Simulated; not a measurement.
Crystal: EuZn2P2.

```
Eu Zn P
1.0
     4.06419    0.00000    0.00000
    -2.03209    3.51969    0.00000
     0.00000    0.00000    6.91073
Eu Zn P
1 2 2
Direct
  0.00000 0.00000 0.00000
  0.33333 0.66667 0.63406
  0.66667 0.33333 0.36594
  0.33333 0.66667 0.27023
  0.66667 0.33333 0.72977
```

The cell is a database's computed one.

Base run:

| Property | Result |
| --- | --- |
| Program | unnamed code |
| Functional | r2SCAN |
| Potentials or basis | built-in PAW |
| Cutoff | 500 eV |
| Density cutoff | 2000 eV |
| k mesh | 8 × 8 × 4 |
| Occupations | fermi-dirac, width 0.05 eV |
| Spin | collinear spin, ferromagnetic start |
| Starting moments | [7.0, 0.0, 0.0, 0.0, 0.0] μB |

Its results: band gap on the k mesh none (metal or under the smearing width); pressure -0.4 GPa; net moment 7.00 μB per cell; site moments Eu +6.79; Zn +0.00; P -0.03 μB; largest force 0.029 eV/Å.

**Question.** The run is repeated on the same cell with these changes: functional from r2SCAN to BLYP; cutoff from 500 eV to 420 eV; density cutoff from 2000 eV to 1680 eV. What comes out?

**Answer.** Band gap on the k mesh none (metal or under the smearing width); pressure 5.2 GPa; net moment 6.99 μB per cell; site moments Eu +6.74; Zn +0.01; P -0.01 μB; largest force 0.279 eV/Å.

Caveats: spin-orbit coupling is left out, which moves the levels of the heavy elements; a cell with one magnetic atom can't hold antiferromagnetic order, which such compounds often take; without U or exact exchange the f levels are misplaced, which can close gaps and shift moments and volumes; the PAW data sets come from PBE, with cores solved anew for the run's functional, which leaves a small shift of forces and pressure; the magnetic or orbital state may not be the lowest (some runs); the potentials were made for another functional, which shifts forces and pressure (some runs).

Not every run made on this cell is shown here.

Wall-clock times with 5 atoms in the input: BLYP band structure, 62 s; r2SCAN band structure, 2 min. They ran on 2 threads of Intel Xeon at 2.5 GHz (Skylake/Cascade Lake). Launch command: `dft run input.yaml --threads 2 --pin off --max-ram 5632MiB --backend cpu --events-out ev --progress --plain --runs-dir out`. Each time covers all that its run computed. The hosts were shared, and the program was a development build.
